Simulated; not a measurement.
The system is YSb.

```
Sb Y
1.0
     0.00000    3.09500    3.09500
     3.09500    0.00000    3.09500
     3.09500    3.09500    0.00000
Sb Y
1 1
Cartesian
  0.0000 0.0000 0.0000
  3.0950 3.0950 3.0950
```

* Program: an electronic-structure code
* Task: relaxation of cell and atoms
* Functional: PBE
* Potentials or basis: all-electron LAPW, scalar-relativistic
* Basis error allowed: 0.001 eV/atom
* k mesh: 8 × 8 × 8
* Occupations: fermi-dirac, width 0.05 eV
* Spin: no spin polarisation
* Hubbard terms: Y d U = 4 eV

At the start: volume 29.65 Å³/atom.

Q: Where does the relaxation end?

A: Over 5 steps the energy falls by 53.2 meV/atom and the volume is 32.72 Å³/atom (+10.4 %); space group Fm-3m (No. 225, to 0.05 Å).

The path:
```tsv
step	energy change (eV)	largest force (eV/Å)	volume (Å³)
1	0.0000	0.0000	59.29
2	-0.0901	0.0000	68.19
3	-0.1061	0.0000	65.84
4	-0.1065	0.0000	65.45
5	-0.1065	0.0000	65.45
```

Final structure:
```yaml
crystal:
  lattice:
    - [0.00000, 3.19856, 3.19856]
    - [3.19856, 0.00000, 3.19856]
    - [3.19856, 3.19856, 0.00000]
  atoms:
    - { symbol: Sb, position: [0.00000, 0.00000, 0.00000] }
    - { symbol: Y, position: [0.50000, 0.50000, 0.50000] }
```

Caveat: U is the effective U less J, on atomic orbitals that reach past the spheres; the U is typed as a test and isn't derived for this compound.

The PBE+U cell relaxation behind this (2 atoms in its input) took 35 s of wall time on one thread of Arm Neoverse V2, with a peak memory of 0.34 GiB. Command: `dft run input.yaml --threads 1 --pin off --max-ram 3072MiB --backend cpu --events-out ev --progress --plain --runs-dir out`. The host was shared, and the program was a development build.
